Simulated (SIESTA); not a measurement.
**PtS under changes of volume**

One of the cells (19.045 Å³/atom); the others are scaled copies at fixed shape and fractional positions:

```
Pt S
1.0
     3.51760    0.00000    0.00000
     0.00000    3.51760    0.00000
     0.00000    0.00000    6.15680
Pt S
2 2
Direct
  0.00000 0.50000 0.00000
  0.50000 0.00000 0.50000
  0.00000 0.00000 0.25000
  0.00000 0.00000 0.75000
```

The cell comes from a database or a generator and needn't be the stable form of this composition.

* Program: SIESTA 5.4.2
* Functional: PBEsol
* Potentials or basis: PseudoDojo 0.4 standard (PBEsol files)
* Basis: DZP (energy shift 0.003 Ry; two zetas on semicore shells)
* Grid cutoff: 800 Ry
* Energy shift: 0.003 Ry
* k mesh: 8 × 8 × 5
* Occupations: fermi-dirac, width 0.05 eV
* Spin: no spin polarisation

```tsv
volume (Å³/atom)	energy over the lowest point (meV/atom)	pressure (GPa)	gap on the mesh (eV)
17.552	27.71	10.0	0.51
17.925	?	?	?
18.298	0.00	2.3	0.29
19.045	3.99	-3.7	none
19.419	15.65	-6.2	none
19.792	32.81	-8.4	none
```

Problem. What does the run at 17.925 Å³/atom give?

Solution. Energy over the lowest point 9.32 meV/atom; pressure 5.9 GPa; gap on the mesh 0.40 eV.

Worked out: A Birch-Murnaghan fit of order 3 (a polynomial in V^(-2/3)) to the other rows has its minimum at 18.56 Å³/atom with B0 = V·E''(V) = 154 GPa and B' = 5.1 at fixed shape and positions, which overstates the stiffness. It gives 9.40 meV/atom at 17.925 Å³/atom, against the run's 9.32, and -dE/dV = 5.9 GPa, against 5.9.

Energies are extrapolated to zero smearing.

Caveats: short orbitals over semicore shells can move pressures by several GPa; the basis of atomic orbitals isn't converged, which shifts pressures, moduli and gaps; spin-orbit coupling is left out, which moves the levels of the heavy elements (some runs); an odd mesh through Γ misses points on the zone boundary, where band edges often lie (some runs).

A gap of «none» marks a metal or a gap under the smearing width.

Timing: 6 timed runs behind this (PBEsol single point; inputs of 4 atoms) took 54 to 66 s of wall time each (median 62 s), on one thread of Arm Neoverse V1. Launch command of the longest: `siesta < PtS.fdf > PtS.out 2>&1`. The hosts were shared with other jobs, which can slow a run.
